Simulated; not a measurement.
K$_{2}$AgSb: relaxation

Launch command:

```bash
dft run input.yaml --threads 2 --pin off --max-ram 3584MiB --backend cpu --events-out ev --progress --plain --runs-dir out
```

Input:

```yaml
crystal:
  lattice:
    - [5.285962, 4.197378, 0.0]
    - [5.285962, -4.197378, 0.0]
    - [0.0, 0.0, -6.359357]
  atoms:
    - { symbol: K, position: [0.6822, 0.9744, 0.76] }
    - { symbol: K, position: [0.3178, 0.0256, 0.26] }
    - { symbol: K, position: [0.9744, 0.6822, 0.24] }
    - { symbol: K, position: [0.0256, 0.3178, 0.74] }
    - { symbol: Ag, position: [0.5023, 0.5023, 0.0] }
    - { symbol: Ag, position: [0.4977, 0.4977, 0.5] }
    - { symbol: Sb, position: [0.237, 0.763, 0.75] }
    - { symbol: Sb, position: [0.763, 0.237, 0.25] }
  symmetry: { tolerance: 0.0003 }
kpoints:
  mp_grid: { grid: [4, 4, 4], shift: [0, 0, 0] }
magnetization:
  spin_polarized: false
scf:
  occupations: { method: gaussian, width: 0.0412 }
  lower_state_search: "off"
hamiltonian:
  pseudopotentials: { kind: paw }
  xc: r2scan
basis:
  ecutwfc: 500
  fft_grid_basis: typed
relax:
  max_steps: 60
output:
  forces: true
  stress: true
  eigenvalues: true
  bader: true
  populations: true
  elf: true
  write_potential: true
  volumetric_format: npy
  dos:
    e_range: [-12, 8]
    de: 0.05
    projected: { site_lists: { Ag: [Ag], K: [K], Sb: [Sb] } }
  write_density: true
checkpoint:
  read: saved_state
```

Origin of the cell: a database entry, scaled a little.

The saved state is a converged single point of the same cell.

Steps:

| step | ΔF (meV/atom) | max force component (eV/Å) | SCF iterations | step was |
| --- | --- | --- | --- | --- |
| 1 | 0.0 | 0.112 | 6 | accepted |
| 2 | -0.9 | 0.044 | 6 | accepted |
| 3 | -1.5 | 0.012 | 7 | accepted |
| 4 | -1.5 | 0.001 | 6 | accepted |

Step 1, with forces in eV/Å:

```xyz
8
Lattice="5.286 4.197 0.000 5.286 -4.197 0.000 0.000 0.000 -6.359" Properties=species:S:1:pos:R:3:forces:R:3 pbc="T T T" step=1
K     8.757   -1.226   -4.833    0.003   -0.025    0.069
K     1.815    1.226   -1.653   -0.003    0.025    0.069
K     8.757    1.226   -1.526    0.003    0.025   -0.069
K     1.815   -1.226   -4.706   -0.003   -0.025   -0.069
Ag    5.310    0.000    0.000   -0.026    0.000    0.000
Ag    5.262    0.000   -3.180    0.026    0.000    0.000
Sb    5.286   -2.208   -4.770    0.000    0.112    0.000
Sb    5.286    2.208   -1.590    0.000   -0.112    0.000
```

Step 2, with forces in eV/Å:

```xyz
8
Lattice="5.286 4.197 0.000 5.286 -4.197 0.000 0.000 0.000 -6.359" Properties=species:S:1:pos:R:3:forces:R:3 pbc="T T T" step=2
K     8.759   -1.231   -4.811    0.007   -0.016    0.044
K     1.813    1.231   -1.631   -0.007    0.016    0.044
K     8.759    1.231   -1.548    0.007    0.016   -0.044
K     1.813   -1.231   -4.728   -0.007   -0.016   -0.044
Ag    5.303    0.000    0.000   -0.018    0.000    0.000
Ag    5.269    0.000   -3.180    0.018    0.000    0.000
Sb    5.286   -2.191   -4.770    0.000   -0.017    0.000
Sb    5.286    2.191   -1.590    0.000    0.017    0.000
```

Step 4, with forces in eV/Å:

```xyz
8
Lattice="5.286 4.197 0.000 5.286 -4.197 0.000 0.000 0.000 -6.359" Properties=species:S:1:pos:R:3:forces:R:3 pbc="T T T" step=4
K     8.765   -1.249   -4.770    0.001    0.000    0.000
K     1.806    1.249   -1.590   -0.001    0.000    0.000
K     8.765    1.249   -1.590    0.001    0.000    0.000
K     1.806   -1.249   -4.769   -0.001    0.000    0.000
Ag    5.286    0.000    0.000   -0.001    0.000    0.000
Ag    5.286    0.000   -3.180    0.001    0.000    0.000
Sb    5.286   -2.194   -4.770    0.000    0.000    0.000
Sb    5.286    2.194   -1.590    0.000    0.000    0.000
```

* Free energy lowered by: 1.5 meV/atom
* Final pressure: -0.54 GPa
* Relaxation steps listed: 4

Caveats: no spin-orbit coupling, though heavy elements are present; the SCF threshold is looser than advised for a stress; the relaxation held the start's symmetry, so the end may be a saddle point.

It ran for 3.4 min on 2 threads of Intel(R) Xeon(R) Platinum 8488C (Sapphire Rapids), with other jobs on the host, peak memory 1.3 GiB, from a saved density.
